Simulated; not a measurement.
The system is TaSe2.

```
Ta Se
1.0
     1.73590    1.00222    6.73927
    -1.73590    1.00222    6.73927
     0.00000   -2.00445    6.73927
Ta Se
1 2
Direct
  0.99994 0.99994 0.99994
  0.58417 0.58417 0.58417
  0.74889 0.74889 0.74889
```

Measurements of this composition are mostly on another form, of space group No. 194.

Base run:

| Item | Value |
| --- | --- |
| Program | unnamed code |
| Functional | BLYP |
| Potentials or basis | built-in PAW |
| Cutoff | 420 eV (not typed: the program's choice for these potentials) |
| k mesh | 9 × 9 × 9 |
| Occupations | fermi-dirac, width 0.05 eV |
| Spin | no spin polarisation |

Its results: band gap on the k mesh none (metal or under the smearing width); pressure 5.7 GPa; largest force 0.420 eV/Å.

The run is repeated on the same cell with these changes: functional from BLYP to revPBE. What comes out?

Band gap on the k mesh none (metal or under the smearing width); pressure 2.4 GPa; largest force 0.198 eV/Å.

Caveats: spin-orbit coupling is left out, which moves the levels of the heavy elements; the PAW data sets come from PBE, with cores solved anew for the run's functional, which leaves a small shift of forces and pressure.

Wall time of the runs with 3 atoms in the input: BLYP band structure, 16 s; revPBE band structure, 27 s. They ran on one thread of Intel Xeon at 2.3 GHz. The times give a sense of scale, and aren't a controlled comparison. The hosts were shared, so the times are rough. The program was a development build.
